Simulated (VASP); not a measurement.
Runs of VASP 6.6.1 on PbAu2. The structure is cubic, space group Fd-3m (No. 227). The conventional cell has a = 7.927 Å, b = 7.927 Å, c = 7.927 Å, α = 90.00°, β = 90.00°, γ = 90.00°. Pb (site symmetry -43m) has 12 Au at 3.29 Å and 4 Pb at 3.43 Å as nearest neighbours. Around Au (site symmetry -3m) lie 6 Au at 2.80 Å. 

```csv
task,level,cell,cutoff (eV),smearing,gap on the mesh (eV),pressure (GPa),relaxed volume (Å³/atom)
relaxation of cell and atoms,RPBE+D4,relaxed,600,fermi-dirac 0.05 eV,none,0.0,21.38
single point,PBE,as given,520,gaussian 0.014 eV,none,7.1,-
relaxation of cell and atoms,RPBE+D3,relaxed,600,fermi-dirac 0.05 eV,none,0.0,22.91
relaxation of cell and atoms,revPBE+D4,relaxed,600,fermi-dirac 0.05 eV,none,0.0,(b)
relaxation of cell and atoms,PBEsol+D4,relaxed,600,fermi-dirac 0.05 eV,none,0.0,(a)
relaxation of cell and atoms,revPBE+D3(BJ),relaxed,600,fermi-dirac 0.05 eV,none,0.0,20.91
relaxation of cell and atoms,RPBE+D3(BJ),relaxed,600,fermi-dirac 0.05 eV,none,0.0,17.63
relaxation of cell and atoms,AM05,relaxed,600,fermi-dirac 0.05 eV,none,0.0,20.91
relaxation of cell and atoms,PW91,relaxed,600,fermi-dirac 0.05 eV,none,0.0,22.34
single point,PBE,as given,520,gaussian 0.011 eV,none,7.1,-
relaxation of cell and atoms,PBEsol+rVV10,relaxed,600,fermi-dirac 0.05 eV,none,0.0,(c)
band structure,AM05,as given,520,fermi-dirac 0.05 eV,-,0.7,-
```

Alike in all rows: potentials or basis VASP PAW PBE potentials, release 64 (Pb_d, Au); no spin polarisation; k mesh 6 × 6 × 6.

Estimate the missing entries.

(a) 20.49; (b) 21.34; (c) 20.80.

Caveats: the PAW data sets were made with another functional, which shifts forces and pressure a little (some runs); pairwise dispersion overbinds metals, which lowers pressure and volume (some runs); the volume moved by +10 % from the deposited cell, more than functionals usually miss (some runs); the volume moved by over 15 % at a fixed basis, so the end points are rough (some runs); the volume moved by -15 % from the deposited cell, more than functionals usually miss (some runs); spin-orbit coupling is left out, which moves the levels of the heavy elements (some runs).

A k mesh can miss the band edges, and the runs leave out spin-orbit coupling on Au, Pb.

A gap of «none» marks a metal or a gap under the smearing width.

Cost: 12 timed runs behind this (inputs of 6 atoms) took 78 s to 14 min of wall time each (median 3.7 min), on one MPI rank of Intel Xeon 6975P-C (Granite Rapids) or Intel Xeon Platinum 8175M (Skylake/Cascade Lake). Of these: PBE single point (2 runs), 78 s to 2.4 min each; PBEsol+D4 cell relaxation, 3.1 min; revPBE+D3(BJ) cell relaxation, 3.3 min; RPBE+D4 cell relaxation, 4.1 min; RPBE+D3(BJ) cell relaxation, 6.6 min; PW91 cell relaxation, 14 min. Launch command: `mpirun -np 1 vasp_std > vasp.out`. This isn't a like-for-like benchmark. The hosts were shared, so the times are rough.
